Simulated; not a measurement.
PIr₂, space group Fm-3m, the spin response to a magnetic field

With the program's Python interface.

Typed at the interpreter:
```pycon
>>> import dft
>>> import numpy as np
>>> OCCUPATIONS = "fermi_dirac"
>>> xtal = (
...     dft.Lattice.from_parameters(3.913836, 3.913836, 3.913836, alpha=60.0, beta=60.0, gamma=60.0)
...     .atom("P", (0.0, 0.0, 0.0))
...     .atom("Ir", (0.25, 0.25, 0.25))
...     .atom("Ir", (0.75, 0.75, 0.75))
... )
>>> xtal.resolved().tree()["lattice"]
((3.913836, 0.0, 0.0), (1.9569180000000004, 3.389481402246072, 0.0), (1.9569180000000004, 1.129827134082024, 3.1956337123118472))
>>> job = (
...     xtal.calculation()
...     .functional(dft.Functional.PBE)
...     .kpoints(7)
...     .occupations(OCCUPATIONS, width=100 * dft.meV)
...     .spin("collinear")
... )
>>> rows = []
>>> for tesla in [0, 100, 200, 400]:
...     summary = (job.magnetic_field(tesla) if tesla else job).run(threads=1, backend="cpu").report
...     rows.append((tesla, summary["magnetization_mub"], summary["free_energy_ev"], summary["components"].get("e_zeeman", 0.0)))
...
DeckWarning: basis.ecutwfc = 420 eV, auto-derived from the records' recommended cutoffs: set by P (normal level)
RunWarning: this spin-polarised run has no starting moment large enough to seed its density, so its SCF can try parallel moments of its own, which can die out, and starts no order whose moments cancel. Behind that start scf.lower_state_search: light tries no other order and makes no probe for moments, and off searches [...]
>>> print("         B (T)      moment muB            F eV  Zeeman term eV")
         B (T)      moment muB            F eV  Zeeman term eV
>>> for row in rows:
...     print(f"{str(row[0]):>14s}  {row[1]:14.4f}  {row[2]:14.5f}  {row[3]:14.5f}")
...
             0          0.0000    -24627.49188         0.00000
           100          0.0050    -24627.49190        -0.00003
           200          0.0100    -24627.49194        -0.00012
           400          0.0200    -24627.49211        -0.00046
>>> slope = np.polyfit([row[0] for row in rows], [row[1] for row in rows], 1)[0]
>>> print(f"dM/dB = {1000 * slope:.4f} muB per 1000 T per cell")
dM/dB = 0.0499 muB per 1000 T per cell
```

Absolute energies stand on the zero of these potentials, so only differences at equal settings mean something. A total without «per atom» is that of the cell as typed. The mesh is modest for a metal, so energies can be off by several to tens of meV an atom and pressures by half a GPa or more; differences at equal mesh fare better. Of the deposited cell: the entry's cell lengths or inner coordinates differ somewhat from later room-temperature determinations. Spin-orbit coupling, which matters for elements this heavy, is left out. The structure is a deposited one; some such entries were measured under pressure or heat, so a shift against it needn't be the functional's error alone. Warnings are shown shortened and without file and line. Orbital magnetism is left out. The response of a metal hangs strongly on mesh and smearing, and a straight-line fit holds only where the moment is linear in the field. Hardware and time: 11 s on 1 thread of Intel(R) Xeon(R) Platinum 8375C CPU @ 2.90GHz (Ice Lake), with other jobs on the host, peak memory 0.41 GiB.

(Lines on the test bed's own set-up are left out of the output.)
